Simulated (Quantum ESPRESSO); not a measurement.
# SiO2 (P3_221) in Quantum ESPRESSO: notebook, part 2 of 2

Quantum ESPRESSO 7.5.

## Step 3: Band structure, PBEsol

File pw.in:

```
&CONTROL
  calculation = 'scf'
  prefix = 'pwscf'
  outdir = './tmp'
  pseudo_dir = './pseudo'
  tprnfor = .true.
  tstress = .true.
  disk_io = 'low'
/
&SYSTEM
  ibrav = 0
  celldm(1) = 8
  nat = 9
  ntyp = 2
  ecutwfc = 45
  ecutrho = 360
  nbnd = 33
  occupations = 'smearing'
  smearing = 'fd'
  degauss = 0.00367493
/
&ELECTRONS
  conv_thr = 1.8d-09
  electron_maxstep = 120
  mixing_beta = 0.5
/
ATOMIC_SPECIES
Si    28.0850 si_pbesol_v1.uspp.F.UPF
O     15.9990 o_pbesol_v1.2.uspp.F.UPF
CELL_PARAMETERS alat
  1.1613684664846   0.0000000000000   0.0000000000000
 -0.5806842332423   1.0057745951338   0.0000000000000
  0.0000000000000   0.0000000000000   1.2830355167864
ATOMIC_POSITIONS crystal
Si     0.4687982300    0.0000000000    0.6666666667
Si     0.5312017700    0.5312017700    0.0000000000
Si     0.0000000000    0.4687982300    0.3333333333
O      0.7314397900    0.1445383600    0.4521804000
O      0.8554616400    0.5869014300    0.1188470667
O      0.4130985700    0.2685602100    0.7855137333
O      0.2685602100    0.4130985700    0.2144862667
O      0.5869014300    0.8554616400    0.8811529333
O      0.1445383600    0.7314397900    0.5478196000
K_POINTS automatic
6 6 5 0 0 0
```

File bands.in:

```
&CONTROL
  calculation = 'bands'
  prefix = 'pwscf'
  outdir = './tmp'
  pseudo_dir = './pseudo'
  disk_io = 'low'
  verbosity = 'high'
/
&SYSTEM
  ibrav = 0
  celldm(1) = 8
  nat = 9
  ntyp = 2
  ecutwfc = 45
  ecutrho = 360
  nbnd = 33
  occupations = 'smearing'
  smearing = 'fd'
  degauss = 0.00367493
/
&ELECTRONS
  conv_thr = 1d-08
  electron_maxstep = 120
  mixing_beta = 0.5
  diago_full_acc = .true.
  startingwfc = 'random'
/
ATOMIC_SPECIES
Si    28.0850 si_pbesol_v1.uspp.F.UPF
O     15.9990 o_pbesol_v1.2.uspp.F.UPF
CELL_PARAMETERS alat
  1.1613684664846   0.0000000000000   0.0000000000000
 -0.5806842332423   1.0057745951338   0.0000000000000
  0.0000000000000   0.0000000000000   1.2830355167864
ATOMIC_POSITIONS crystal
Si     0.4687982300    0.0000000000    0.6666666667
Si     0.5312017700    0.5312017700    0.0000000000
Si     0.0000000000    0.4687982300    0.3333333333
O      0.7314397900    0.1445383600    0.4521804000
O      0.8554616400    0.5869014300    0.1188470667
O      0.4130985700    0.2685602100    0.7855137333
O      0.2685602100    0.4130985700    0.2144862667
O      0.5869014300    0.8554616400    0.8811529333
O      0.1445383600    0.7314397900    0.5478196000
K_POINTS crystal
60
 0.0000000000  0.0000000000  0.0000000000 1
 0.0714285714  0.0000000000  0.0000000000 1
 0.1428571429  0.0000000000  0.0000000000 1
 0.2142857143  0.0000000000  0.0000000000 1
 0.2857142857  0.0000000000  0.0000000000 1
 0.3571428571  0.0000000000  0.0000000000 1
 0.4285714286  0.0000000000  0.0000000000 1
 0.5000000000  0.0000000000  0.0000000000 1
 0.4444444444  0.1111111111  0.0000000000 1
 0.3888888889  0.2222222222  0.0000000000 1
 0.3333333333  0.3333333333  0.0000000000 1
 0.2916666667  0.2916666667  0.0000000000 1
 0.2500000000  0.2500000000  0.0000000000 1
 0.2083333333  0.2083333333  0.0000000000 1
 0.1666666667  0.1666666667  0.0000000000 1
 0.1250000000  0.1250000000  0.0000000000 1
 0.0833333333  0.0833333333  0.0000000000 1
 0.0416666667  0.0416666667  0.0000000000 1
 0.0000000000  0.0000000000  0.0000000000 1
 0.0000000000  0.0000000000  0.1000000000 1
 0.0000000000  0.0000000000  0.2000000000 1
 0.0000000000  0.0000000000  0.3000000000 1
 0.0000000000  0.0000000000  0.4000000000 1
 0.0000000000  0.0000000000  0.5000000000 1
 0.0625000000  0.0000000000  0.5000000000 1
 0.1250000000  0.0000000000  0.5000000000 1
 0.1875000000  0.0000000000  0.5000000000 1
 0.2500000000  0.0000000000  0.5000000000 1
 0.3125000000  0.0000000000  0.5000000000 1
 0.3750000000  0.0000000000  0.5000000000 1
 0.4375000000  0.0000000000  0.5000000000 1
 0.5000000000  0.0000000000  0.5000000000 1
 0.4583333333  0.0833333333  0.5000000000 1
 0.4166666667  0.1666666667  0.5000000000 1
 0.3750000000  0.2500000000  0.5000000000 1
 0.3333333333  0.3333333333  0.5000000000 1
 0.3000000000  0.3000000000  0.5000000000 1
 0.2666666667  0.2666666667  0.5000000000 1
 0.2333333333  0.2333333333  0.5000000000 1
 0.2000000000  0.2000000000  0.5000000000 1
 0.1666666667  0.1666666667  0.5000000000 1
 0.1333333333  0.1333333333  0.5000000000 1
 0.1000000000  0.1000000000  0.5000000000 1
 0.0666666667  0.0666666667  0.5000000000 1
 0.0333333333  0.0333333333  0.5000000000 1
 0.0000000000  0.0000000000  0.5000000000 1
 0.5000000000  0.0000000000  0.5000000000 1
 0.5000000000  0.0000000000  0.4166666667 1
 0.5000000000  0.0000000000  0.3333333333 1
 0.5000000000  0.0000000000  0.2500000000 1
 0.5000000000  0.0000000000  0.1666666667 1
 0.5000000000  0.0000000000  0.0833333333 1
 0.5000000000  0.0000000000  0.0000000000 1
 0.3333333333  0.3333333333  0.0000000000 1
 0.3333333333  0.3333333333  0.0833333333 1
 0.3333333333  0.3333333333  0.1666666667 1
 0.3333333333  0.3333333333  0.2500000000 1
 0.3333333333  0.3333333333  0.3333333333 1
 0.3333333333  0.3333333333  0.4166666667 1
 0.3333333333  0.3333333333  0.5000000000 1
```

Potentials or basis: GBRV 1.5 PBEsol.

On the command line:

```
> OMP_NUM_THREADS=1 mpirun -n 2 pw.x -nk 2 -in pw.in > pw.out
> OMP_NUM_THREADS=1 mpirun -n 2 pw.x -nk 2 -in bands.in > bands.out
```

pw.out:

```text
This program is part of the open-source Quantum ESPRESSO suite
     for quantum simulation of materials; please cite
[... 13 lines left out ...]
     --------------------
     sticks:   dense  smooth     PW     G-vecs:    dense   smooth      PW
     Sum        2149    1069    313                88453    31327    4859

     Using Slab Decomposition

     bravais-lattice index     =            0
     lattice parameter (alat)  =       8.0000  a.u.
     unit-cell volume          =     767.3250 (a.u.)^3
     number of atoms/cell      =            9
     number of atomic types    =            2
     number of electrons       =        48.00
     number of Kohn-Sham states=           33
     kinetic-energy cutoff     =      45.0000  Ry
     charge density cutoff     =     360.0000  Ry
     scf convergence threshold =      1.8E-09
     mixing beta               =       0.5000
     number of iterations used =            8  plain     mixing
     Exchange-correlation= SLA  PW   PSX  PSC
                           (   1   4  10   8   0   0   0)

     celldm(1)=   8.000000  celldm(2)=   0.000000  celldm(3)=   0.000000
     celldm(4)=   0.000000  celldm(5)=   0.000000  celldm(6)=   0.000000

     crystal axes: (cart. coord. in units of alat)
               a(1) = (   1.161368   0.000000   0.000000 )
               a(2) = (  -0.580684   1.005775   0.000000 )
               a(3) = (   0.000000   0.000000   1.283036 )

     reciprocal axes: (cart. coord. in units 2 pi/alat)
               b(1) = (  0.861053  0.497129 -0.000000 )
               b(2) = (  0.000000  0.994259  0.000000 )
               b(3) = (  0.000000 -0.000000  0.779402 )

     PseudoPot. # 1 for Si read from file:
     si_pbesol_v1.uspp.F.UPF
     Pseudo is Ultrasoft + core correction, Zval =  4.0
     Generated by new atomic code, or converted to UPF format
     Using radial grid of  899 points,  6 beta functions with:
                l(1) =   0
                l(2) =   0
                l(3) =   1
                l(4) =   1
                l(5) =   2
                l(6) =   2
     Q(r) pseudized with  8 coefficients,  rinner =    0.900   0.900   0.900
                                                       0.900   0.900

[... 59 lines left out ...]
        k(   26) = (  -0.1435089   0.4142744  -0.1558803), wk =   0.1333333
        k(   27) = (  -0.1435089   0.4142744  -0.3117607), wk =   0.1333333

     Dense  grid:    88453 G-vectors     FFT dimensions: (  60,  60,  72)

     Smooth grid:    31327 G-vectors     FFT dimensions: (  40,  40,  45)

     Check: negative core charge=   -0.000001

     Initial potential from superposition of free atoms

     starting charge      47.9980, renormalised to      48.0000
     Starting wfcs are   36 randomized atomic wfcs

     Self-consistent Calculation

     iteration #  1     ecut=    45.00 Ry     beta= 0.50
     Davidson diagonalization with overlap
     ethr =  1.00E-02,  avg # of iterations =  3.4

     total energy              =    -222.39852448 Ry
     estimated scf accuracy    <       2.22501159 Ry
[... 57 lines left out ...]
     iteration # 10     ecut=    45.00 Ry     beta= 0.50
     Davidson diagonalization with overlap
     ethr =  6.28E-12,  avg # of iterations =  2.0

     End of self-consistent calculation

          k = 0.0000 0.0000 0.0000 (  3897 PWs)   bands (ev):

   -16.9245 -15.3875 -15.3875 -14.7196 -14.6946 -14.6946  -5.8574  -5.8574
    -3.0466  -3.0148  -2.8340  -2.8340  -0.5722  -0.5722  -0.3201  -0.0873
     0.8985   0.8985   0.9269   1.3712   1.3712   1.7015   2.0724   2.0724
     8.2392  11.5386  11.5386  11.9863  11.9863  13.2093  13.8710  14.4757
    14.8538
[... 187 lines left out ...]
   -16.4253 -16.0860 -15.1954 -14.7933 -14.7453 -14.7082  -6.2171  -4.6170
    -3.9191  -2.9862  -2.7336  -2.4925  -0.8205  -0.6406  -0.0714   0.1151
     0.3690   0.8147   0.9407   1.1589   1.4061   1.7435   1.9575   2.1833
    10.6117  11.1795  11.7222  11.9063  12.6355  12.8160  13.0076  13.7094
    13.9675

          k =-0.1435 0.4143-0.1559 (  3917 PWs)   bands (ev):

   -16.4090 -15.9356 -15.3733 -14.7919 -14.7676 -14.7198  -5.9664  -4.8652
    -3.8612  -3.0067  -2.7566  -2.3449  -0.8111  -0.5328  -0.2952   0.1653
     0.4003   0.5988   0.8803   1.1526   1.4210   1.6631   2.0286   2.2603
    10.5718  11.5475  11.7136  12.3087  12.5246  12.7865  13.1493  13.7799
    13.9606

          k =-0.1435 0.4143-0.3118 (  3913 PWs)   bands (ev):

   -16.3612 -15.9447 -15.4154 -14.8063 -14.7572 -14.7289  -5.8568  -4.8391
    -4.0573  -2.9058  -2.6369  -2.5596  -0.8677  -0.6700  -0.1654   0.1907
     0.4332   0.6548   1.1434   1.2532   1.4718   1.6584   1.8442   2.0897
    11.0172  11.5277  11.8328  12.2363  12.5552  12.7541  12.8615  13.4673
    13.8034

     the Fermi energy is     7.1592 ev

!    total energy              =    -223.05230338 Ry
     estimated scf accuracy    <          1.7E-11 Ry
     smearing contrib. (-TS)   =      -0.00000000 Ry
     internal energy E=F+TS    =    -223.05230338 Ry

     The total energy is F=E-TS. E is the sum of the following terms:
     one-electron contribution =    -104.64524404 Ry
     hartree contribution      =      77.77338650 Ry
     xc contribution           =     -57.26086723 Ry
     ewald contribution        =    -138.91957861 Ry

     convergence has been achieved in  10 iterations

     Forces acting on atoms (cartesian axes, Ry/au):

     atom    1 type  1   force =     0.00223896   -0.00000000   -0.00000000
     atom    2 type  1   force =    -0.00111948   -0.00193900    0.00000000
     atom    3 type  1   force =    -0.00111948    0.00193900   -0.00000000
     atom    4 type  2   force =     0.00367012   -0.00581611   -0.00421939
     atom    5 type  2   force =     0.00320185    0.00608647   -0.00421939
     atom    6 type  2   force =    -0.00687196   -0.00027036   -0.00421939
     atom    7 type  2   force =     0.00320185   -0.00608647    0.00421939
     atom    8 type  2   force =     0.00367012    0.00581611    0.00421939
     atom    9 type  2   force =    -0.00687196    0.00027036    0.00421939

     Total force =     0.020141     Total SCF correction =     0.000010

     Computing stress (Cartesian axis) and pressure

          total   stress  (Ry/bohr**3)                   (kbar)     P=       29.95
   0.00020991   0.00000000  -0.00000000           30.88        0.00       -0.00
  -0.00000000   0.00020991  -0.00000000           -0.00       30.88       -0.00
  -0.00000000  -0.00000000   0.00019092           -0.00       -0.00       28.09

=------------------------------------------------------------------------------=
   JOB DONE.
=------------------------------------------------------------------------------=
```

What came out:

```
Free energy             : -3034.7812 eV
Pressure                : 3.0 GPa
Largest force           : 0.207 eV/Å
Band gap on the k mesh  : 5.86 eV, indirect (least direct gap 6.17 eV)
Band gap along the path : 5.86 eV, indirect (least direct gap 6.17 eV)
```

Forces on the atoms (eV/Å):
```
Si   0.058  0.000  0.000
Si  -0.029 -0.050  0.000
Si  -0.029  0.050  0.000
O    0.094 -0.150 -0.108
O    0.082  0.156 -0.108
O   -0.177 -0.007 -0.108
O    0.082 -0.156  0.108
O    0.094  0.150  0.108
O   -0.177  0.007  0.108
```

Levels at the corners of the path, in eV from the valence-band top:
| point | band 20 | band 21 | band 22 | band 23 | band 24 | band 25 | band 26 | band 27 | band 28 | band 29 |
| --- | --- | --- | --- | --- | --- | --- | --- | --- | --- | --- |
| Γ | -1.01 | -1.01 | -0.68 | -0.31 | -0.31 | 5.86 | 9.16 | 9.16 | 9.60 | 9.60 |
| M | -1.11 | -1.03 | -0.78 | -0.27 | -0.03 | 8.11 | 8.86 | 9.54 | 9.57 | 10.38 |
| K | -1.22 | -1.22 | -0.43 | -0.43 | 0.00 | 8.77 | 8.77 | 9.28 | 10.24 | 10.38 |
| Γ | -1.01 | -1.01 | -0.68 | -0.31 | -0.31 | 5.86 | 9.16 | 9.16 | 9.60 | 9.60 |
| A | -1.53 | -1.20 | -0.21 | -0.21 | -0.09 | 7.81 | 7.81 | 8.88 | 9.56 | 9.56 |
| L | -1.15 | -0.89 | -0.84 | -0.60 | -0.18 | 8.77 | 9.25 | 9.51 | 9.67 | 10.06 |
| H | -0.94 | -0.94 | -0.77 | -0.58 | -0.58 | 8.86 | 9.62 | 9.62 | 9.95 | 9.95 |
| A | -1.53 | -1.20 | -0.21 | -0.21 | -0.09 | 7.81 | 7.81 | 8.88 | 9.56 | 9.56 |
| L | -1.15 | -0.89 | -0.84 | -0.60 | -0.18 | 8.77 | 9.25 | 9.51 | 9.67 | 10.06 |
| M | -1.11 | -1.03 | -0.78 | -0.27 | -0.03 | 8.11 | 8.86 | 9.54 | 9.57 | 10.38 |
| K | -1.22 | -1.22 | -0.43 | -0.43 | 0.00 | 8.77 | 8.77 | 9.28 | 10.24 | 10.38 |
| H | -0.94 | -0.94 | -0.77 | -0.58 | -0.58 | 8.86 | 9.62 | 9.62 | 9.95 | 9.95 |

## Step 4: Band structure, r2SCAN

Edit pw.in of step 3 so:

```diff
@@ -14,5 +14,5 @@
   ntyp = 2
-  ecutwfc = 45
-  ecutrho = 360
+  ecutwfc = 88
   nbnd = 33
+  input_dft = 'r2scan'
   occupations = 'smearing'
@@ -20,5 +20,6 @@
   degauss = 0.00367493
+  nosym = .true.
 /
 &ELECTRONS
-  conv_thr = 1.8d-09
+  conv_thr = 1d-08
   electron_maxstep = 120
@@ -27,4 +28,4 @@
 ATOMIC_SPECIES
-Si    28.0850 si_pbesol_v1.uspp.F.UPF
-O     15.9990 o_pbesol_v1.2.uspp.F.UPF
+Si    28.0850 Si_ONCV_PBE-1.2.upf
+O     15.9990 O_ONCV_PBE-1.2.upf
 CELL_PARAMETERS alat
```

Edit bands.in of step 3 so:

```diff
@@ -13,5 +13,5 @@
   ntyp = 2
-  ecutwfc = 45
-  ecutrho = 360
+  ecutwfc = 88
   nbnd = 33
+  input_dft = 'r2scan'
   occupations = 'smearing'
@@ -19,2 +19,3 @@
   degauss = 0.00367493
+  nosym = .true.
 /
@@ -28,4 +29,4 @@
 ATOMIC_SPECIES
-Si    28.0850 si_pbesol_v1.uspp.F.UPF
-O     15.9990 o_pbesol_v1.2.uspp.F.UPF
+Si    28.0850 Si_ONCV_PBE-1.2.upf
+O     15.9990 O_ONCV_PBE-1.2.upf
 CELL_PARAMETERS alat
```

Potentials or basis: SG15 PBE 1.2.

On the command line:

```
> OMP_NUM_THREADS=1 mpirun -n 2 pw.x -nk 2 -in pw.in > pw.out
> OMP_NUM_THREADS=1 mpirun -n 2 pw.x -nk 2 -in bands.in > bands.out
```

It converged, with:

| Item | Value |
| --- | --- |
| Free energy | -2943.8884 eV |
| Pressure | 1.7 GPa |
| Largest force | 0.141 eV/Å |
| Band gap on the k mesh | 6.53 eV, indirect (least direct gap 6.83 eV) |
| Band gap along the path | 6.53 eV, indirect (least direct gap 6.83 eV) |

Forces on the atoms (eV/Å):
```
Si   0.034 -0.015  0.001
Si  -0.030 -0.052  0.000
Si  -0.030  0.022 -0.001
O    0.033 -0.030 -0.087
O    0.054  0.083 -0.100
O   -0.099 -0.017 -0.088
O    0.034 -0.094  0.088
O    0.045  0.089  0.100
O   -0.042  0.014  0.087
```

Stress tensor (GPa, compression positive):
```
1.74 0.00 0.01
0.00 1.74 0.00
0.01 0.00 1.52
```

Levels at the corners of the path, in eV from the valence-band top:
```
point  band 21  band 22  band 23  band 24  band 25  band 26  band 27  band 28
    Γ    -1.02    -0.69    -0.30    -0.30     6.53    10.18    10.18    10.65
    M    -1.03    -0.78    -0.27    -0.03     8.94     9.68    10.56    10.58
    K    -1.22    -0.44    -0.44     0.00     9.62     9.62    10.17    11.41
    Γ    -1.02    -0.69    -0.30    -0.30     6.53    10.18    10.18    10.65
    A    -1.21    -0.22    -0.22    -0.09     8.55     8.55     9.85    10.72
    L    -0.89    -0.85    -0.60    -0.18     9.74    10.19    10.36    10.58
    H    -0.94    -0.77    -0.57    -0.57     9.87    10.54    10.54    10.92
    A    -1.21    -0.22    -0.22    -0.09     8.55     8.55     9.85    10.72
    L    -0.89    -0.85    -0.60    -0.18     9.74    10.19    10.36    10.58
    M    -1.03    -0.78    -0.27    -0.03     8.94     9.68    10.56    10.58
    K    -1.22    -0.44    -0.44     0.00     9.62     9.62    10.17    11.41
    H    -0.94    -0.77    -0.57    -0.57     9.87    10.54    10.54    10.92
```

Caveat: the potentials were made for another functional, which shifts forces and pressure; some levels on the path didn't converge.

## Step 5: Summary

| level | potentials or basis | cutoff (eV) | SCF threshold | symmetry | gap on the mesh (eV) | pressure (GPa) | largest force (eV/Å) |
| --- | --- | --- | --- | --- | --- | --- | --- |
| PBE | SSSP 1.3 efficiency PBE | 748 | 1.8e-09 Ry | - | 5.95 | 6.0 | 0.31 |
| PBEsol | GBRV 1.5 PBEsol | 612 | 1.8e-09 Ry | - | 5.86 | 3.0 | 0.21 |
| r2SCAN | SG15 PBE 1.2 | 1197 | 1e-08 Ry | off | 6.53 | 1.7 | 0.14 |

Alike in all rows: task band structure; no spin polarisation; cell as given; k mesh 6 × 6 × 5; smearing fermi-dirac 0.05 eV.

Caveats: the potentials were made for another functional, which shifts forces and pressure (some runs); some levels on the path didn't converge (some runs).

Total energies depend on the potentials used, so only differences within one code and one set of settings carry meaning.
